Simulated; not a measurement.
**WN2: a single-point run**

The task is a single-point run on WN2. The structure is shown as the input types it.

Program: an electronic-structure code. Level of theory: density functional or hybrid calculation with the settings of its input, plane waves (as first typed). These are calculated values, not measurements.

### Step 1. Starting point

It takes space group P6_3/mmc (No. 194, hexagonal). The conventional cell has a = 2.916 Å, b = 2.916 Å, c = 7.747 Å, α = 90.00°, β = 90.00°, γ = 120.00°. Around W (site symmetry -6m2) lie 6 N at 2.09 Å. N (site symmetry 3m) has 1 N at 1.40 Å as nearest neighbours.

Structure file:

```cif
data_structure
_symmetry_space_group_name_H-M 'P 1'
_symmetry_Int_Tables_number 1
_cell_length_a 2.9160
_cell_length_b 2.9160
_cell_length_c 7.7467
_cell_angle_alpha 90.000
_cell_angle_beta 90.000
_cell_angle_gamma 120.000
_cell_volume 57.04
loop_
_atom_site_label
_atom_site_type_symbol
_atom_site_fract_x
_atom_site_fract_y
_atom_site_fract_z
_atom_site_occupancy
W1 W 0.33333 0.66667 0.75000 1
W2 W 0.66667 0.33333 0.25000 1
N1 N 0.00000 0.00000 0.90951 1
N2 N 0.00000 0.00000 0.09049 1
N3 N 0.00000 0.00000 0.40951 1
N4 N 0.00000 0.00000 0.59049 1
```

### Step 2. Input and run

input.yaml reads:

```yaml
crystal:
  lattice:
    - [2.9159708062, 0.0, 0.0]
    - [-1.4579854031, 2.5253047948, 0.0]
    - [0.0, 0.0, 7.7467071269]
  atoms:
    - { symbol: W, position: [0.3333333333, 0.6666666667, 0.75] }
    - { symbol: W, position: [0.6666666667, 0.3333333333, 0.25] }
    - { symbol: "N", position: [0.0, 0.0, 0.909512655] }
    - { symbol: "N", position: [0.0, 0.0, 0.090487345] }
    - { symbol: "N", position: [0.0, 0.0, 0.409512655] }
    - { symbol: "N", position: [0.0, 0.0, 0.590487345] }
kpoints:
  mp_grid: { grid: [6, 6, 2] }
hamiltonian:
  xc: hse06
scf:
  occupations: { method: fixed }
  n_extra_bands: 5
  exx: { max_outer_iter: 2 }
output:
  forces: true
  stress: true
  eigenvalues: true
```

The run is started by

```sh
> dft run input.yaml --threads 4 --pin off --max-ram 4608MiB --backend cpu --events-out ev --progress --plain --runs-dir out
```

The log of the run, shortened:

```text
Warning: output.stress: scf.convergence.dr2_threshold = 1e-7 eV (the SCF's general default) is looser than the 6e-10 eV advised for a printed stress (1e-10 eV for each atom of the cell: 6). What an SCF threshold leaves in a stress goes as its square root, and in the free energy as the [...]
Warning: output.stress: scf.exx.energy_threshold = 1e-6 eV is looser than the 6e-8 eV advised for a stress under a hybrid functional (1e-8 eV for each atom of the cell: 6). Every SCF of the exchange loop can meet its threshold on dr2 while the loop round them stops early: no threshold on [...]
Warning: RAYON_NUM_THREADS=4 ignored (pool sized by the plan → 4); use --threads N
scf.n_extra_bands = 5 over 24 filled bands (N_el = 48.0): the run solves 29 bands
[...]
Pseudopotentials: kind: paw
Pseudopotential: W, paw, valence charge 14, recommended cutoff 420 eV (normal), W.paw
Pseudopotential: N, paw, valence charge 5, recommended cutoff 420 eV (normal), N.paw
Functional definition: HSE06
[...]
davidson cushion auto → on  (no smearing: the cushion is to keep the highest requested band from converging to the state above it; pin scf.eigensolver.cushion to override)
Crystal: 6 atoms, lattice volume = 57.045 Å³
Basis set: ecut = 420 eV, 1117 PW (Γ), exchange–correlation on 40×40×108 points (8 copies of the dense FFT grid, shifted against one another)
Bands: 29, of which v1, the nominal top of the filled ones, is band 24 counted from 1 (23 counted from 0)
Symmetry: 24 space group operations
Space group: P63/mmc (ITA 194), of the structure as read, at distance tolerance 3.8e-5 Å
k-points: 14 of 72
[...]
SCF iter   1: F=—  HF=-22307.192846 eV  |F-HF|=—  |Δ(HF+E_count)|=         —  Δρ=1.17e-2  dr2=3.15e-2  ethr=1.77e-3  ⟨swp⟩=5.2  Hψ=1723  notcnv=0
[...]
Frozen-core exchange: fock
[...]
SCF 2 stopped early in 8 iterations: F = -22308.428168 eV  dr2 = 5.82e-7
[...]
hybrid outer 1: dexx = +2.183e-2 eV, tail = 5.00e-5 eV
[...]
Frozen-core exchange: fock
[...]
SCF iter   5: F=-22308.428152 eV  HF=-22308.428152 eV  |F-HF|=7.28e-12  |Δ(HF+E_count)|=   1.43e-9  Δρ=2.53e-7  dr2=9.24e-10  ethr=7.28e-12  ⟨swp⟩=3.0  Hψ=1048  notcnv=0
[...]
hybrid outer 2: dexx = +3.482e-6 eV, tail = 2.07e-8 eV, Δε = 2.50e-3 eV (about 5.29e-5 eV left of the loop's levels), ΔF = 1.15e-3 eV/Å (tail 3.08e-4)
hybrid SCF converged: 2 outer / 13 inner (+7 warm-up), last move |dexx| = 3.48e-6 eV, tail = 2.07e-8 eV
Stability not checked: this state was not tested for a lower state beside it, because the functional holds exact exchange (a hybrid, or Hartree-Fock), whose exchange loop this test does not read (fock_operator; see scf.lower_state_search)
Free energy (F): -22308.428152 eV
Frozen-core exchange: fock
[...]
E sigma→0 (E₀):  -22308.428152 eV
Fermi energy:    17.231678 eV
[...]
--- Forces (eV/Å), atoms counted from 1 ---
  atom   1  W     -0.00000000    -0.00000000    -0.00000000
  atom   2  W     -0.00000000     0.00000000     0.00000000
  atom   3  N      0.00000000    -0.00000000     0.05477410
  atom   4  N     -0.00000000     0.00000000    -0.05477410
  atom   5  N      0.00000000     0.00000000     0.05477410
  atom   6  N      0.00000000    -0.00000000    -0.05477410
[...]
--- Stress (GPa, compression-positive) ---
       -4.874475      -0.000000       0.000000
        0.000000      -4.874475      -0.000000
        0.000000       0.000000      -7.393005
  P = ⅓ Tr σ = -5.7140 GPa (-57.140 kbar)
--- Band table (eV; the first three rows and the last of 14) ---
[...]
```

Wall time 32 s (4 threads of Intel Xeon at 2.50GHz (Skylake/Cascade Lake), shared host); peak memory 1 GiB.

### Step 3. A second look at the input

The run converged and reported no error, with warnings (stress exchange threshold loose, stress scf threshold loose). Its log warns: «output.stress: scf.convergence.dr2_threshold = 1e-7 eV (the SCF's general default) is looser than the 6e-10 eV advised for a printed stress (1e-10 eV for each atom of the ...»

The suspect setting: scf.exx.max_outer_iter is 2. What could go wrong: too low a cap on iterations. It still converged here, which does not make the setting sound.

To check: delete scf.exx.max_outer_iter (the default then holds).

### Step 4. A check with that setting changed

Other changes include output requests.

input.yaml, as its differences from that of step 2:

```diff
@@ -19,3 +19,2 @@
   n_extra_bands: 5
-  exx: { max_outer_iter: 2 }
 output:
@@ -24 +23,5 @@
   eigenvalues: true
+  write_density: true
+  write_potential: true
+  elf: true
+  volumetric_format: npy
```

The run is started by

```sh
> dft run input.yaml --threads 4 --pin off --max-ram 4608MiB --backend cpu --events-out ev --progress --plain --runs-dir out
```

The main lines of its log:

```text
[...]
Basis set: ecut = 420 eV, 1117 PW (Γ), exchange–correlation on 40×40×108 points (8 copies of the dense FFT grid, shifted against one another)
[...]
k-points: 14 of 72
[...]
SCF iter   1: F=—  HF=-22307.192846 eV  |F-HF|=—  |Δ(HF+E_count)|=         —  Δρ=1.17e-2  dr2=3.15e-2  ethr=1.77e-3  ⟨swp⟩=5.2  Hψ=1723  notcnv=0
preconditioner: auto → none  [insulator: Δε(μ)=1.590 eV  Ē_g=11.134 eV  n_scr=24 (ndim 8)  ℏωp=27.8 eV  f_vac=0.000]
SCF iter   2: F=—  HF=-22307.193410 eV  |F-HF|=—  |Δ(HF+E_count)|=   5.63e-4  Δρ=5.49e-3  dr2=5.95e-3  ethr=6.57e-5  ⟨swp⟩=3.1  Hψ=993  notcnv=0
[...]
SCF iter   4: F=—  HF=-22308.428152 eV  |F-HF|=—  |Δ(HF+E_count)|=   1.44e-7  Δρ=3.88e-6  dr2=4.24e-9  ethr=7.20e-11  ⟨swp⟩=4.7  Hψ=1309  notcnv=0  defer=1
SCF iter   5: F=-22308.428152 eV  HF=-22308.428152 eV  |F-HF|=7.28e-12  |Δ(HF+E_count)|=   1.53e-9  Δρ=2.85e-7  dr2=9.43e-10  ethr=7.28e-12  ⟨swp⟩=3.1  Hψ=1080  notcnv=0
[...]
Free energy (F): -22308.428152 eV
[...]
E sigma→0 (E₀):  -22308.428152 eV
Fermi energy:    17.231678 eV
[...]
  P = ⅓ Tr σ = -5.7140 GPa (-57.140 kbar)
[...]
```

Run time: 32 s. Hardware: 4 threads of Intel Xeon at 2.50GHz (Skylake/Cascade Lake), shared host; peak memory 1 GiB.

Density in a lattice plane of the grid's cell (edges 2.92 and 7.75 Å, at 0.000 of the third edge), which holds N.

Ten even steps from '0' (0.08 e/Å³) to '9' (3.53 e/Å³):
```
8631000136
9941000149
6531000135
1111121111
0001333100
1111121111
6531000135
9941000149
8631000136
6410000014
8631000136
9941000149
6531000135
1111121111
0001333100
1111121111
6531000135
9941000149
8631000136
6410000014
```
Columns run along the first of these edges and rows up along the second, over one cell in 10 and 20 even steps from the bottom left corner. Atoms in the plane (fractional): N at (0.00, 0.91), N at (0.00, 0.09), N at (0.00, 0.41), N at (0.00, 0.59).

ELF in the same plane.

Ten even steps from '0' (0.02) to '9' (0.87):
```
3675101576
0598313895
6895101598
4432222234
1112454211
4432222234
6895101598
0598313895
3675101576
9852000258
3675101576
0598313895
6895101598
4432222234
1112454211
4432222234
6895101598
0598313895
3675101576
9852000258
```
Columns run along the first of these edges and rows up along the second, over one cell in 10 and 20 even steps from the bottom left corner. Atoms in the plane (fractional): N at (0.00, 0.91), N at (0.00, 0.09), N at (0.00, 0.41), N at (0.00, 0.59).

Both are smooth fields of the valence electrons: close to the nuclei they are not physical.

Outside the cores ELF peaks at 0.88 on the N–W line, 0.7 Å from N; 0.87 on the N–N line, 0.7 Å from N; 0.67 between the atoms, 1.7 Å from W.

| run | ending | energy change | pressure (GPa) | gap (eV) | force (eV/Å) | cycles | time |
| --- | --- | --- | --- | --- | --- | --- | --- |
| first try | converged | 0.0 meV/atom | -5.7 | 2.19 | 0.05 | 20 | 32 s |
| second try | converged | 0 | -5.7 | 2.19 | 0.05 | 18 | 32 s |

### Step 5. Outcome

| quantity | value |
| --- | --- |
| first try | converged, 20 SCF cycles |
| setting under test | max_outer_iter 2 |
| second try | converged, 18 SCF cycles |
| energy (zero set by the potentials) | -22308.4282 eV |
| pressure | -5.71 GPa |
| gap on the mesh | 2.19 eV |
| largest force | 0.055 eV/Å |

Both runs end at the same energy: the doubtful setting did not spoil the result here. The largest force in the second run is 0.055 eV/Å, so the atoms are not at their relaxed places. The gap of the reference lacks spin-orbit coupling, though the cell holds W.
